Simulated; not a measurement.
## ScCuO$_{2}$, a database entry at a rescaled volume

```yaml
crystal:
  lattice:
    - [3.23995, 0.00000, 0.00000]
    - [-1.61998, 2.80588, 0.00000]
    - [0.00000, 0.00000, 11.41048]
  atoms:
    - { symbol: Cu, position: [0.33330, 0.66670, 0.25000] }
    - { symbol: Cu, position: [0.66660, 0.33330, 0.75000] }
    - { symbol: Sc, position: [0.00000, 0.00000, 0.00000] }
    - { symbol: Sc, position: [0.00000, 0.00000, 0.50000] }
    - { symbol: O, position: [0.33330, 0.66670, 0.09000] }
    - { symbol: O, position: [0.66660, 0.33330, 0.59000] }
    - { symbol: O, position: [0.33330, 0.66670, 0.41000] }
    - { symbol: O, position: [0.66670, 0.33340, 0.91000] }
```

Single point with PBE, no spin polarisation. Cutoff 420 eV, PAW datasets, 12×12×4 Γ-centred k mesh, fermi-dirac filling (width 0.1 eV).

**Band edges.** Within 0.7 eV of the edges, the states project mainly on Cu d (75 %) and O p (17 %) below the gap and on Sc d (54 %) and Cu s (13 %) above it.
**Forces.** The largest is on O5 (and as large on other atoms): 0.28 eV/Å, components (0.00, 0.00, -0.28). It makes 180° with the line to a nearest neighbour, Cu1 at 1.83 Å, pointing away from it.
**Formation energy.** -2.37 eV an atom against the elements' usual phases (free molecules for gases, crystals otherwise, with no correction for O₂ or N₂), so it is bound against them; other compounds may still compete. Relaxing would lower it.
**Electronic structure.** The gap is 2.33 eV, direct at the points sampled.

Origin: a database entry at a rescaled volume.

It took 94 s on 1 thread of Arm Neoverse V1 (shared host), peak memory 0.55 GiB, starting from a saved density. The time holds forces, stress, Bader, DOS, bands, ELF.
